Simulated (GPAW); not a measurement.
# AlAs (F-43m) in GPAW: settings compared

Aim: see how the results for AlAs move with the level of theory and the settings. Levels: RPBE, GLLB-SC. Tasks: dielectric tensor.

Program: GPAW 26.7.0. These are calculated values, not measurements. Logs are shortened: lines on timing, memory, paths and dates and some standing lists are left out, and cuts for length are marked. The log counts tension as positive stress, the text compression.

**What was measured.**

From a printed reference work, textbook, for a bulk crystal of AlAs: high-frequency dielectric constant 8.16.

How close the calculation comes is told below.

## Step 1: The crystal as given

It takes space group F-43m (No. 216, cubic). The conventional cell has a = 5.661 Å, b = 5.661 Å, c = 5.661 Å, α = 90.00°, β = 90.00°, γ = 90.00°. As (site symmetry -43m) is surrounded by 4 Al at 2.45 Å. Around Al (site symmetry -43m) lie 4 As at 2.45 Å.

## Step 2: Dielectric tensor, RPBE

File run.py:

```python
import numpy as np
from ase import Atoms
from ase.dft.bandgap import bandgap
from ase.io import write
from gpaw import GPAW, PW
from gpaw.response.df import DielectricFunction

atoms = Atoms(['As', 'Al'],
              cell=[[0.0, 2.8304, 2.8304],
                    [2.8304, 0.0, 2.8304],
                    [2.8304, 2.8304, 0.0]],
              scaled_positions=[[0.75, 0.75, 0.75],
                                [0.0, 0.0, 0.0]],
              pbc=True)

calc = GPAW(mode=PW(400),
            xc='RPBE',
            kpts={'size': (7, 7, 7), 'gamma': True},
            occupations={'name': 'fermi-dirac', 'width': 0.001},
            nbands=11,
            convergence={'density': 1e-06},
            maxiter=150,
            txt='gpaw.txt')
atoms.calc = calc
energy = atoms.get_potential_energy()
calc.write('gs.gpw')
write('result.traj', atoms)
print(f'Energy: {energy:.6f} eV')
print('Fermi level:', round(calc.get_fermi_level(), 4), 'eV')
print(f'Gap: {bandgap(calc)[0]:.4f} eV, direct: {bandgap(calc, direct=True)[0]:.4f} eV')

for size in [(20, 20, 20)]:
    name = 'x'.join(str(n) for n in size)
    dense = calc.fixed_density(kpts={'size': size, 'gamma': True},
                               nbands=30, convergence={'bands': 24, 'eigenstates': 1e-7},
                               update_fermi_level=True, txt=f'dense-{name}.txt')
    dense.write(f'{name}.gpw', mode='all')
    df = DielectricFunction(f'{name}.gpw', frequencies=np.array([0.0]), hilbert=False, eta=0.001,
                            ecut=80, nbands=24, intraband=False, txt=f'df-{name}.txt')
    for xc in ['RPA']:
        for direction in ['x', 'y', 'z', [0, 1, 1], [1, 0, 1], [1, 1, 0]]:
            e0, e = df.get_macroscopic_dielectric_constant(xc=xc, direction=direction)
            print(f'{name} {xc} {direction}: {e0:.4f} without, {e:.4f} with local fields')
```

Potentials or basis: the program's PAW data sets (release 1.2.1) made for this functional, pw.

Launch:

```
$ OMP_NUM_THREADS=1 python run.py
```

gpaw.txt:

```text
__  _  _
 | _ |_)|_||  |
 |__||  | ||/\| - 26.7.0

Input parameters:
  mode=PW(ecut=400.0),
  convergence={'density': 1e-06},
  kpts=MonkhorstPack(size=(7, 7, 7), gamma=True),
  maxiter=150,
  nbands=11,
  occupations=Occupations(name='fermi-dirac', width=0.001),
  xc=XC(name='RPBE')

Diagonalizing LCAO Hamiltonian
Converting LCAO to pw mode

                    As

       Al

Atoms  # Å, Bohr magnetons
|   | symbol |        x |        y |        z |    initial magnetic moments |
|---|--------|----------|----------|----------|-----------------------------|
| 0 |     As | 4.245600 | 4.245600 | 4.245600 | ( 0.0000,  0.0000,  0.0000) |
| 1 |     Al | 0.000000 | 0.000000 | 0.000000 | ( 0.0000,  0.0000,  0.0000) |

Unit cell  # Å
| periodic |        x |        y |        z |  lengths |    angles |
|----------|----------|----------|----------|----------|-----------|
|      yes | 0.000000 | 2.830400 | 2.830400 | 4.002790 | 60.000000 |
|      yes | 2.830400 | 0.000000 | 2.830400 | 4.002790 | 60.000000 |
|      yes | 2.830400 | 2.830400 | 0.000000 | 4.002790 | 60.000000 |

Number of symmetries: 24
Symmetry operations  # r_c * U_cc + t_c -> r_c
|    | kind |            matrix            |
|----|------|------------------------------|
|  0 |  E   |  1, 0, 0,  0, 1, 0,  0, 0, 1 |
|  1 |  σ   |  1, 0, 0,  0, 0, 1,  0, 1, 0 |
|  2 |  σ   |  1, 0,-1,  0, 1,-1,  0, 0,-1 |
|  3 |  C3  |  1, 0,-1,  0, 0,-1,  0, 1,-1 |
|  4 |  C3  |  1,-1, 0,  0,-1, 1,  0,-1, 0 |
|  5 |  σ   |  1,-1, 0,  0,-1, 0,  0,-1, 1 |
|  6 |  σ   |  0, 1, 0,  1, 0, 0,  0, 0, 1 |
|  7 |  C3  |  0, 1, 0,  0, 0, 1,  1, 0, 0 |
|  8 |  C2  |  0, 1,-1,  1, 0,-1,  0, 0,-1 |
|  9 |  S4  |  0, 1,-1,  0, 0,-1,  1, 0,-1 |
| 10 |  C3  |  0, 0, 1,  1, 0, 0,  0, 1, 0 |
| 11 |  σ   |  0, 0, 1,  0, 1, 0,  1, 0, 0 |
| 12 |  S4  |  0, 0,-1,  1, 0,-1,  0, 1,-1 |
| 13 |  C3  |  0, 0,-1,  0, 1,-1,  1, 0,-1 |
| 14 |  S4  |  0,-1, 1,  1,-1, 0,  0,-1, 0 |
| 15 |  C2  |  0,-1, 1,  0,-1, 0,  1,-1, 0 |
| 16 |  C3  |  0,-1, 0,  1,-1, 0,  0,-1, 1 |
| 17 |  S4  |  0,-1, 0,  0,-1, 1,  1,-1, 0 |
| 18 |  S4  | -1, 1, 0, -1, 0, 1, -1, 0, 0 |
| 19 |  C3  | -1, 1, 0, -1, 0, 0, -1, 0, 1 |
| 20 |  C3  | -1, 0, 1, -1, 1, 0, -1, 0, 0 |
| 21 |  S4  | -1, 0, 1, -1, 0, 0, -1, 1, 0 |
| 22 |  σ   | -1, 0, 0, -1, 1, 0, -1, 0, 1 |
| 23 |  C2  | -1, 0, 0, -1, 0, 1, -1, 1, 0 |

BZ-sampling:
  Number of BZ points: 343
  Number of IBZ points: 20

  Monkhorst-Pack size: [7, 7, 7]
  Monkhorst-Pack shift: [0, 0, 0]

K-points  # in reciprocal-cell coordinates
|     |                                coordinates |     weight |
|-----|--------------------------------------------|------------|
|   0 | (  0.00000000,   0.00000000,   0.00000000) | 0.00291545 |
|   1 | (  0.14285714,   0.14285714,   0.00000000) | 0.01749271 |
|   2 | (  0.14285714,   0.14285714,   0.14285714) | 0.02332362 |
|   3 | (  0.28571429,   0.14285714,   0.14285714) | 0.03498542 |
|   4 | (  0.28571429,   0.28571429,   0.00000000) | 0.01749271 |
|   5 | (  0.28571429,   0.28571429,   0.14285714) | 0.06997085 |
|   6 | (  0.28571429,   0.28571429,   0.28571429) | 0.02332362 |
|   7 | (  0.42857143,  -0.28571429,  -0.28571429) | 0.03498542 |
|   8 | (  0.42857143,   0.28571429,  -0.42857143) | 0.13994169 |
|   9 | (  0.42857143,   0.28571429,  -0.28571429) | 0.06997085 |
| ... |                                            |            |
|  19 | (  0.42857143,   0.42857143,   0.42857143) | 0.02332362 |

Plane wave coefficients: 869
Cutoff: 400.0 eV

Spin-components: 1 (collinear spins)
Bands:           11
Projectors:      10
Spin-degeneracy: 2
Datatype:        complex128

Parallelization:
  kpt:    1
  domain: 1
  band:   1

Density:
  Valence electrons: 8.0
  Components: 1
  Grid points: [20 20 20]
  Charge: 0.0  # |e|

Potential:
  Grid points: [20 20 20]

species:
  As:
    name:    Arsenic
    Z:       33.0
    valence: 5
    core:    28
    charge:  0.0  # [|e|]
    compensation charges:
      type: gauss
      rc: 0.33  # [Å]
      lmax: 2
    cutoffs:
      filter: 1.87  # [Å]
      core: 2.96  # [Å]
    projectors
    | kind |    occ | energy [eV] | rcut [Å] |
    |------|--------|-------------|----------|
    |   4s |  2.000 |     -14.426 |    1.058 |
    |   4p |  3.000 |      -5.163 |    1.058 |
    |    s |        |      12.785 |    1.058 |
    |    p |        |      22.048 |    1.058 |
    |    d |        |       0.000 |    1.058 |

    Using partial waves for As as LCAO basis

  Al:
    name:    Aluminium
    Z:       13.0
    valence: 3
    core:    10
    charge:  0.0  # [|e|]
    compensation charges:
      type: gauss
      rc: 0.34  # [Å]
      lmax: 2
    cutoffs:
      filter: 1.91  # [Å]
      core: 2.36  # [Å]
    projectors
    | kind |    occ | energy [eV] | rcut [Å] |
    |------|--------|-------------|----------|
    |   3s |  2.000 |      -7.732 |    1.085 |
    |   3p |  1.000 |      -2.717 |    1.085 |
    |    s |        |      19.479 |    1.085 |
    |    p |        |      24.495 |    1.085 |
    |    d |        |       0.000 |    1.085 |

    Using partial waves for Al as LCAO basis

Reference energy: -68115.809256  # eV

eigensolver:
  PPCG
  Converge bands: occupied
  niter=2

density mixing:
  MSR1-Mixer
  Pratt-step length: 0.05
  Maximum mixing coefficient: 0.75
  Old densities: 10
  SVD Regularization: 0.005
  Good broyden scale: 1.0
  Trust region scale: 1.0
  Backstep threshold: 4.0
  History deletion threshold: 6.0
  Fourier metric: weight=20.0, sigma=0.015

occupation numbers:
  Fermi-Dirac:
    width: 0.0010  # eV

poisson solver:
  ecut: 3200.0  # eV

xc functional:
  name: RPBE with 2 nearest neighbor stencil

convergence criteria:
- Maximum integral of absolute [dens]ity change: 1e-06 electrons / valence electron
- Maximum [total energy] change in last 3 cyles: 0.0005 eV / valence electron
- Maximum integral of absolute [eigenst]ate change: 4e-08 eV^2 / valence electron
maximum number of iterations: 150

SCF iterations
|iter     | |      energy | eigst |  dens |
|---------|-|-------------|-------|-------|
|iter:   1| |   -8.824295 | -0.46 |       |
|iter:   2| |   -8.804491 | -2.66 | -0.83 |
|iter:   3| |   -8.732535 | -2.03 | -0.86 |
|iter:   4| |   -8.736174 | -3.39 | -1.45 |
|iter:   5| |   -8.736660 | -4.44 | -2.00 |
|iter:   6| |   -8.736687c| -5.91 | -2.80 |
|iter:   7| |   -8.736688c| -7.43c| -3.67 |
|iter:   8| |   -8.736688c| -8.38c| -4.18 |
|iter:   9| |   -8.736688c| -8.99c| -5.27 |
|iter:  10| |   -8.736688c| -9.43c| -5.73 |
|iter:  11| |   -8.736688c|-10.77c| -6.57c|

Converged in 11 steps
Energy contributions relative to reference atoms: (reference = -68115.809256)

Energy contributions:
  Kinetic:          19.961417
  Coulomb:         -17.586552
  Zero:             -0.022019
  External:          0.000000
  Xc:              -11.089533
  Entropy:          -0.000000
  Spinorbit:         0.000000
  ----------------------------
  Free energy:      -8.736688
  Extrapolated:     -8.736688

dipole moment: (-6.336775, -6.336775, -6.336775)  # |e|*Ang

Fermi level: 5.245
Eigenvalues  # (at kpt = [0.000, 0.000, 0.000])
| band index |      eig [eV] | occ [0-2] |
|------------|---------------|-----------|
|          0 |        -7.425 |     2.000 |
|          1 |         4.403 |     2.000 |
|          2 |         4.403 |     2.000 |
|          3 |         4.403 |     2.000 |
|          4 |         6.595 |     0.000 |
|          5 |         8.719 |     0.000 |
|          6 |         8.719 |     0.000 |
|          7 |         8.719 |     0.000 |
|          8 |        13.422 |     0.000 |
|          9 |        13.422 |     0.000 |
|         10 |        13.527 |     0.000 |

Gap: 1.616 eV
Transition (v -> c):
  (s=0, k=0, n=3, [0.00, 0.00, 0.00]) -> (s=0, k=16, n=4, [0.43, 0.43, 0.00])
Direct/indirect transitions are different
Direct gap: 2.192 eV
Transition at: (s=0, k=0, n=3, [0.00, 0.00, 0.00])
# Writing to gs.gpw (mode='')
```

It took 100 s on 1 thread of Arm Neoverse V1, shared host; peak memory 0.39 GiB.

Results:

```yaml
Free_energy: -8.7367 eV
Band_gap_on_the_k_mesh: 1.62 eV, indirect (least direct gap 2.19 eV)
Electronic_dielectric_tensor_diagonal: 8.24
```

Electronic dielectric tensor:
```
8.24 0.00 0.00
0.00 8.24 0.00
0.00 0.00 8.24
```

Caveat: the long-wavelength limit can be off by a per cent or two.

## Step 3: Dielectric tensor, GLLB-SC

run.py, as its differences from that of step 2:

```diff
@@ -16,3 +16,3 @@
 calc = GPAW(mode=PW(400),
-            xc='RPBE',
+            xc='GLLBSC',
             kpts={'size': (7, 7, 7), 'gamma': True},
@@ -27,3 +27,2 @@
 write('result.traj', atoms)
-print(f'Energy: {energy:.6f} eV')
 print('Fermi level:', round(calc.get_fermi_level(), 4), 'eV')
```

Potentials or basis: the program's PAW data sets (release 1.2.1) made for this functional, pw.

Launch:

```
$ OMP_NUM_THREADS=1 python run.py
```

gpaw.txt:

```text
___ ___ ___ _ _ _
 |   |   |_  | | | |
 | | | | | . | | | |
 |__ |  _|___|_____|  26.7.0
 |___|_|

Input parameters:
  convergence: {density: 1e-06}
  kpts: {gamma: True,
         size: (7, 7, 7)}
  maxiter: 150
  mode: {ecut: 400.0,
         name: pw}
  nbands: 11
  occupations: {name: fermi-dirac,
                width: 0.001}
  xc: GLLBSC

System changes: positions, numbers, cell, pbc, initial_charges, initial_magmoms

Initialize ...

species:
  As:
    name:    Arsenic
    Z:       33.0
    valence: 5
    core:    28
    charge:  0.0  # [|e|]
    compensation charges:
      type: gauss
      rc: 0.33  # [Å]
      lmax: 2
    cutoffs:
      filter: 1.87  # [Å]
      core: 2.96  # [Å]
    projectors
    | kind |    occ | energy [eV] | rcut [Å] |
    |------|--------|-------------|----------|
    |   4s |  2.000 |     -16.478 |    1.058 |
    |   4p |  3.000 |      -7.456 |    1.058 |
    |    s |        |      10.734 |    1.058 |
    |    p |        |      19.755 |    1.058 |
    |    d |        |       0.000 |    1.058 |

    Using partial waves for As as LCAO basis

  Al:
    name:    Aluminium
    Z:       13.0
    valence: 3
    core:    10
    charge:  0.0  # [|e|]
    compensation charges:
      type: gauss
      rc: 0.34  # [Å]
      lmax: 2
    cutoffs:
      filter: 1.91  # [Å]
      core: 2.36  # [Å]
    projectors
    | kind |    occ | energy [eV] | rcut [Å] |
[... 94 lines left out ...]
  |  1.000 | RESPONSE   | eps=0.0500 eV                                 |
  |  1.000 | XC         | GGA_C_PBE_SOL with 2 nearest neighbor stencil |
  -----------------------------------------------------------------------

Number of atoms: 2
Number of atomic orbitals: 8
Number of bands in calculation: 11
Number of valence electrons: 8
Bands to converge: occupied

... initialized

Initializing position-dependent things.

Density initialized from atomic densities
Creating initial wave functions:
  8 bands from LCAO basis set
  3 bands from random numbers

                    As

       Al

Atomic positions and initial magnetic moments

Positions:
   0 As     4.245600    4.245600    4.245600    ( 0.0000,  0.0000,  0.0000)
   1 Al     0.000000    0.000000    0.000000    ( 0.0000,  0.0000,  0.0000)

Unit cell:
           periodic     x           y           z      points  spacing
  1. axis:    yes    0.000000    2.830400    2.830400    20     0.1634
  2. axis:    yes    2.830400    0.000000    2.830400    20     0.1634
  3. axis:    yes    2.830400    2.830400    0.000000    20     0.1634

  Lengths:   4.002790   4.002790   4.002790
  Angles:   60.000000  60.000000  60.000000

Effective grid spacing dv^(1/3) = 0.1783

iter:   1   -10.115053
iter:   2   -10.588876   -1.71  -0.74
iter:   3   -10.009010   -1.95  -0.71
iter:   4    -9.862374   -1.93  -1.01
iter:   5    -9.954910   -2.93  -1.42
iter:   6    -9.954659   -4.16  -1.46
iter:   7    -9.951511c  -4.53  -1.45
iter:   8    -9.960415   -3.82  -1.55
iter:   9    -9.950369   -3.42  -1.62
iter:  10    -9.951711   -4.50  -2.61
iter:  11    -9.951599c  -5.93  -3.51
iter:  12    -9.951128c  -7.11  -3.70
iter:  13    -9.951560c  -7.50c -3.82
iter:  14    -9.951599c  -8.53c -4.67
iter:  15    -9.951567c  -9.93c -4.82
iter:  16    -9.951548c -10.31c -5.28
iter:  17    -9.951554c -11.28c -5.69
iter:  18    -9.951553c -12.92c -6.39c

Converged after 18 iterations.

Dipole moment: (3.166060, 3.166060, 3.166060) |e|*Ang

Energy contributions relative to reference atoms: (reference = -68048.438109)

Kinetic:        +38.555113
Potential:      -34.438865
External:        +0.000000
XC:             -14.184978
Entropy (-ST):   -0.000000
Local:           +0.117177
SIC:             +0.000000
--------------------------
Free energy:     -9.951553
Extrapolated:    -9.951553

GLLBSC response reference energy: 3.56457 eV (from HOMO)

Showing only first 2 kpts
 Kpt  Band  Eigenvalues  Occupancy
  0     2      3.56457    2.00000
  0     3      3.56457    2.00000
  0     4      6.11957    0.00000
  0     5      8.17447    0.00000

  1     2      2.97572    2.00000
  1     3      2.97572    2.00000
  1     4      7.38562    0.00000
  1     5      7.63859    0.00000

Fermi level: 3.76113

Gap: 1.797 eV
Transition (v -> c):
  (s=0, k=0, n=3, [0.00, 0.00, 0.00]) -> (s=0, k=16, n=4, [0.43, 0.43, 0.00])
Direct/indirect transitions are different
Direct gap: 2.555 eV
Transition at: (s=0, k=0, n=3, [0.00, 0.00, 0.00])
Writing to gs.gpw (mode='')
```

Wall time 1.9 min (1 thread of Arm Neoverse V1, shared host); peak memory 0.38 GiB.

What came out:

```
Band gap on the k mesh, Kohn-Sham part alone : 1.80 eV, indirect (least direct gap 2.55 eV)
Electronic dielectric tensor (diagonal)      : 7.43
```

Electronic dielectric tensor:
```
7.43 0.00 0.00
0.00 7.43 0.00
0.00 0.00 7.43
```

Caveat: a model potential gives levels but no total energy; the long-wavelength limit can be off by a per cent or two; response on these states lacks terms of the Hamiltonian.

## Step 4: Comparison with measurements

Step 2. A measured high-frequency dielectric constant of AlAs is 8.16 (a printed reference work, textbook); the calculated 8.24 misses it by +1.0 %.

Step 3. Against the measured high-frequency dielectric constant of AlAs, 8.16 (a printed reference work, textbook), the calculated 7.43 is off by -8.9 %.
